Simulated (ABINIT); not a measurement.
PbO (Litharge):

```
Pb O
1.0
     3.99000    0.00000    0.00000
     0.00000    3.99000    0.00000
     0.00000    0.00000    5.01000
Pb O
2 2
Direct
  0.50000 0.00000 0.76000
  0.00000 0.50000 0.24000
  0.50000 0.50000 0.00000
  0.00000 0.00000 0.00000
```

Program: ABINIT 10.8.3 (patched build). Alike in all runs: task single point; no spin polarisation; cell as given; smearing fermi-dirac 0.05 eV.

Q: Order these runs on this cell by their band gap on the k mesh, lowest first.
A. level LDA; potentials or basis JTH PAW LDA v2.0; k mesh 4 × 4 × 4; cutoff (eV) 626; fine-grid cutoff 1224.51 eV; mesh quality not flagged
B. level r2SCAN; potentials or basis JTH PAW PBE v2.0; k mesh 3 × 3 × 2; cutoff (eV) 762; fine-grid cutoff 1360.57 eV; mesh quality coarse
C. level LDA; potentials or basis JTH PAW LDA v2.0; k mesh 3 × 3 × 2; cutoff (eV) 626; fine-grid cutoff 1224.51 eV; mesh quality coarse

A: A (1.13 eV), C (1.89 eV), B (2.40 eV).

Caveats: some runs use coarse meshes; spin-orbit coupling is left out, which as a rule narrows the gap of such compounds by several tenths of an eV; an odd mesh through Γ misses points on the zone boundary, where band edges often lie (some runs).

A k mesh can miss the band edges, odd and even meshes differently.

Runs at the PBE level aren't shown here.

Wall times with 4 atoms in the input: LDA single point (2 runs), 36 to 98 s each; r2SCAN single point, 3.4 min. They ran on one thread of Intel Xeon at 2.7 GHz. Launch command: `abinit run.abi > log 2>&1`. Each time covers all that its run computed. The hosts were shared with other jobs, which can slow a run.
